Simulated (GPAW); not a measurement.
The system is ScF3.

```xyz
4
Lattice="4.0125 0.0000 0.0000 0.0000 4.0125 0.0000 0.0000 0.0000 4.0125" Properties=species:S:1:pos:R:3 pbc="T T T"
Sc    0.0000    0.0000    0.0000
F     0.0000    0.0000    2.0062
F     0.0000    2.0062    0.0000
F     2.0062    0.0000    0.0000
```

Program: GPAW 26.7.0. Alike in all runs: task band structure; no spin polarisation; cell as given; cutoff (eV) 800; smearing fermi-dirac 0.05 eV.

**Question.** Order these runs on this cell by their pressure, lowest first.
A. level PBEsol+U; potentials or basis PAW data sets generated in the run's folder for this functional, pw; U Sc d U = 8 eV; k mesh 7 × 7 × 7; band points 80
B. level SCAN; potentials or basis GPAW PAW data sets (gpaw-data 1.2.1), pw; k mesh 6 × 6 × 6; band points 100
C. level LDA; potentials or basis the program's PAW data sets (release 1.2.1) made for this functional, pw; k mesh 6 × 6 × 6; band points 100
D. level PBEsol+U; potentials or basis PAW data sets generated in the run's folder for this functional, pw; U Sc d U = 6 eV; k mesh 7 × 7 × 7; band points 80
E. level PBEsol+U; potentials or basis PAW data sets generated in the run's folder for this functional, pw; U Sc d U = 3 eV; k mesh 7 × 7 × 7; band points 80

**Answer.** C (-4.8 GPa), B (-0.8 GPa), E (2.5 GPa), D (5.5 GPa), A (7.6 GPa).

Caveats: the PAW data sets were made with another functional, which shifts forces and pressure a little (some runs).

Not every run made on this cell is shown here.

Wall time of the runs with 4 atoms in the input: LDA band structure, 2.5 min on one thread of Intel Xeon at 2.7 GHz; PBEsol+U band structure (3 runs), 3 to 3.4 min each on one thread of AMD EPYC 7R43 (Zen 3); SCAN band structure, 6.7 min on one thread of Arm Neoverse V2. Each time covers all that its run computed. The hosts were shared with other jobs.
